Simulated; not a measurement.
CdAu: do energies and stresses tell the same story?

Method: DFT PBEsol, scalar-relativistic, plane waves, PAW.

Cutoff 420 eV; k points 12×12×12 on the computed 2-atom cell (Γ-centred); Gaussian smearing, width 0.10 eV; no spin polarisation.

Relaxed cell: Pm-3m, a = 3.317 Å, b = 3.317 Å, c = 3.317 Å, α = 90.00°, β = 90.00°, γ = 90.00°, 2 atoms in the primitive cell.

Energies at zero smearing and pressures from the stress tensor, at volumes with shape and atoms relaxed:
```
V (Å³/atom) E − E(first) (meV/atom) P (GPa)
     17.159                     0.00     8.65
     17.707                   -21.11     3.90
     18.255                   -27.50     0.01
     18.802                   -21.86    -3.16
     19.350                    -6.46    -5.74
```

Question: Check P = −dE/dV between neighbouring volumes, and get the bulk modulus from the pressures alone.

Answer: With 1 eV/Å³ = 160.2 GPa:
| middle V (Å³/atom) | −ΔE/ΔV (GPa) | mean P (GPa) |
| --- | --- | --- |
| 17.433 | 6.176 | 6.274 |
| 17.981 | 1.870 | 1.956 |
| 18.529 | -1.650 | -1.574 |
| 19.076 | -4.507 | -4.450 |

The two differ by 0.10 GPa at most. The mean of two end pressures misses the average over a step by about ΔV² P″/12, up to 0.08 GPa here; with that taken off 0.02 GPa remains. Around V = 18.255 Å³/atom, the two neighbours give B = −V ΔP/ΔV = 18.255 × 7.06 / 1.095 = 117.7 GPa, against B0 = 116.8 GPa from the Birch–Murnaghan fit of the energies.

Spin–orbit coupling is left out, which can shift energies with elements as heavy as these.

Wall time of the runs with 2 atoms in the input, where recorded: PBEsol single point (5 runs), 3.3 to 23 s each; PBEsol cell relaxation, 20 s. They ran on one thread of Arm Neoverse V1. Launch command: `dft run input.yaml --threads 1 --pin off --max-ram 2560MiB --backend cpu --events-out ev --progress --plain --runs-dir out`. This isn't a like-for-like benchmark. The hosts were shared, and the program was a development build.
